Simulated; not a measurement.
## 33S NMR of the central transition in K₃TaS₄

Cell: a refined structure from the COD whose atoms were relaxed with PBE, the cell held.

Space group Pnma (No. 62); a = 9.3150, b = 10.8490, c = 9.4070 Å.

```csv
site,Wyckoff,site symmetry,x,y,z
K1,8d,1,0.5574,0.5463,0.2884
K9,4c,.m.,0.6354,0.2500,0.0815
Ta,4c,.m.,0.7140,0.2500,0.5122
S17,4c,.m.,0.4894,0.2500,0.4141
S21,4c,.m.,0.6917,0.2500,0.7539
S25,8d,1,0.8336,0.4240,0.4459
```

One atom of each set is listed.

The numbers come from a DFT calculation (PBE, plane waves and PAW, scalar-relativistic, 420 eV cutoff, Γ-centred 3×3×3 k-points, Fermi–Dirac smearing 0.02 eV).

33S has I = 3/2 and Q = -69.40 mb (Pyykkö 2018); at 16.4 T its Larmor frequency is ν₀ = 53.7 MHz. Only the quadrupole interaction is simulated: positions count from each site's isotropic chemical shift, and J coupling is left out, as are shift anisotropy and dipolar coupling, which fast spinning averages.

(1) What does the 33S spectrum (fast magic-angle spinning) show for each site?

Results:

(1) 

```
site                              first shell  C_Q (MHz)     η  P_Q (MHz)  δ_QIS (ppm)  breadth (kHz)
 S17       1 Ta at 2.29 Å; also 1 K at 3.30 Å       1.83  0.38       1.87        -30.5           3.78
 S21  1 Ta at 2.28 Å; also 5 K at 3.13–3.23 Å      0.922  0.38      0.945        -7.75          0.962
 S25  1 Ta at 2.28 Å; also 2 K at 3.25–3.31 Å       1.46  0.02       1.46        -18.6           2.15
```

δ_QIS = −(ν_Q²/30ν₀²)[I(I+1) − 3/4](1 + η²/3) × 10⁶ ppm with ν_Q = 3|C_Q|/[2I(2I−1)]; it falls as 1/B₀² in ppm, and the breadth as 1/B₀ in kHz.

At S17 V_zz points along its bond to Ta (within 10°).

Without spin–orbit coupling the gradients at and beside Ta can be off by some per cent, at some sites by more.

Time and hardware: the run behind this (32 atoms in its input) took 5.2 min of wall time on one thread of Arm Neoverse V2. Launch command: `dft run input.yaml --threads 1 --pin off --max-ram 3072MiB --backend cpu --events-out ev --progress --plain --runs-dir out`. The host was shared, so the time is rough. The program was a development build.
